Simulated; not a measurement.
## What is wrong with this input? (Cu3Sn)

Intended: Cu3Sn, PBE, plane waves and PAW. The input:

```yaml
crystal:
  lattice:
    - [2.28604464, 0.0, 0.0]
    - [0.0, 2.90518173, 0.0]
    - [0.0, 0.0, 2.50829898]
  atoms:
    - { symbol: Cu, position: [0.5, 0.0, 0.333] }
    - { symbol: Cu, position: [0.0, 0.5, 0.667] }
    - { symbol: Cu, position: [0.0, 0.25, 0.167] }
    - { symbol: Cu, position: [0.0, 0.75, 0.167] }
    - { symbol: Cu, position: [0.5, 0.75, 0.833] }
    - { symbol: Cu, position: [0.5, 0.25, 0.833] }
    - { symbol: Sn, position: [0.0, 0.0, 0.667] }
    - { symbol: Sn, position: [0.5, 0.5, 0.333] }
basis:
  ecutwfc: 420
kpoints:
  mp_grid: { grid: [8, 8, 8] }
hamiltonian:
  xc: pbe
scf:
  occupations: { method: gaussian, width: 0.1 }
  max_iter: 82
output:
  forces: true
  stress: true
  eigenvalues: true
```

Command:

```bash
dft run input.yaml --threads 2 --pin off --max-ram 5120MiB --backend cpu --events-out ev --progress --plain --runs-dir out
```

The program printed (HF is the Harris–Foulkes energy, dr2 the density residual in eV):

```text
Pseudopotential: Cu, paw, valence charge 19, recommended cutoff 420 eV (normal)
Pseudopotential: Sn, paw, valence charge 14, recommended cutoff 420 eV (normal)
Crystal: 8 atoms, lattice volume = 16.659 Å³
Basis set: ecut = 420 eV, 327 PW (Γ), exchange–correlation on 32×40×36 points (8 copies of the dense FFT grid, shifted against one another)
Bands: 86, of which v1, the nominal top of the filled ones, is band 71 counted from 1 (70 counted from 0)
Symmetry: 8 space group operations
Space group: Pmmn (ITA 59), of the structure as read, at distance tolerance 2.6e-5 Å
k-points: 125 of 512
Initial density: superposition of atomic densities, corrected by the library's trained network
SCF iter   1: HF=-50564.110530 eV  Δρ=3.62e0  dr2=7.68e2
SCF iter   2: HF=-51007.400176 eV  Δρ=2.08e0  dr2=5.91e2
SCF iter   3: HF=-50804.116441 eV  Δρ=9.23e-1  dr2=1.12e2
SCF iter   4: HF=-50749.491506 eV  Δρ=3.20e-1  dr2=1.27e1
   ...
SCF iter  11: HF=-50745.019518 eV  Δρ=7.02e-5  dr2=4.36e-7
SCF iter  12: HF=-50745.019518 eV  Δρ=2.49e-5  dr2=6.06e-8
SCF iter  13: F=-50745.019518 eV  HF=-50745.019518 eV  Δρ=4.33e-6  dr2=7.92e-10
Error: refused after 13 iterations: one_centre_occupation = 2.49e0 (threshold 2.00e0); read on the Cu atom at site 1 (counted from 0), in its partial waves of l = 1. The loop had accepted its state. The figure is how many electrons the atom's PAW partial-wave expansion lays in one spin orbital inside its sphere …
```

Question: Why did this happen?

Answer: The fault is lattice vectors converted from bohr twice. Every length is 0.529 of its true value, so the cell is crushed to 15 % of its volume. The cure is the vectors in angstrom.

Fix (which also takes the iteration limit of the reference run):

```diff
 crystal:
   lattice:
-    - [2.28604464, 0.0, 0.0]
-    - [0.0, 2.90518173, 0.0]
-    - [0.0, 0.0, 2.50829898]
+    - [4.32, 0.0, 0.0]
+    - [0.0, 5.49, 0.0]
+    - [0.0, 0.0, 4.74]
 scf:
-  max_iter: 82
```

The mended run converges, with a pressure of 4.55 GPa, a largest force of 0.536 eV/Å, no gap.

The mended run took 90 s on 2 threads of Intel(R) Xeon(R) Processor @ 2.50GHz (Skylake/Cascade Lake), with other jobs on the host, peak memory 1.1 GiB.